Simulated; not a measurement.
# TiGe$_{2}$ (Fddd): electronic heat capacity and spin susceptibility from the density of states

Method: DFT r2SCAN, scalar-relativistic, plane waves, PAW.

Plane waves to 500 eV, a k mesh through Γ of 10×10×10 on the computed 6-atom cell and Gaussian smearing (0.10 eV); no spin polarisation.

Relaxed cell: Fddd, a = 5.032 Å, b = 8.618 Å, c = 8.753 Å, α = 90.00°, β = 90.00°, γ = 90.00°, 6 atoms in the primitive cell. Whether it is the stable form of this composition wasn't checked.

The density of states at the Fermi level is 1.950 states/eV in the cell of 6 atoms (2 formula units; both spins, tetrahedra on a 15×15×15 mesh).

Task: What Sommerfeld coefficient and Pauli susceptibility does this give?

Result: Per formula unit N(E_F) = 0.975 states/eV. γ = (π²/3) k_B² N(E_F) N_A = 2.357 mJ/(mol K²) per state/eV, so γ = 2.3 mJ/(mol K²), a mole of formula units. χ_P = μ_B² N(E_F) N_A = 3.23×10⁻⁵ emu/mol per state/eV gives 3.2×10⁻⁵ emu/mol. This is the bare band result: a measured γ of the same phase is as a rule larger by a factor 1 + λ from phonons and spin fluctuations, the spin part of χ is larger by the Stoner factor, and a measured χ also holds orbital and core terms. N(E_F) at one energy is sensitive to the mesh where the density of states has sharp peaks.

Cost: 1 run of about 4 core-minutes, on Intel Xeon 6975P-C (Granite Rapids) (shared hosts).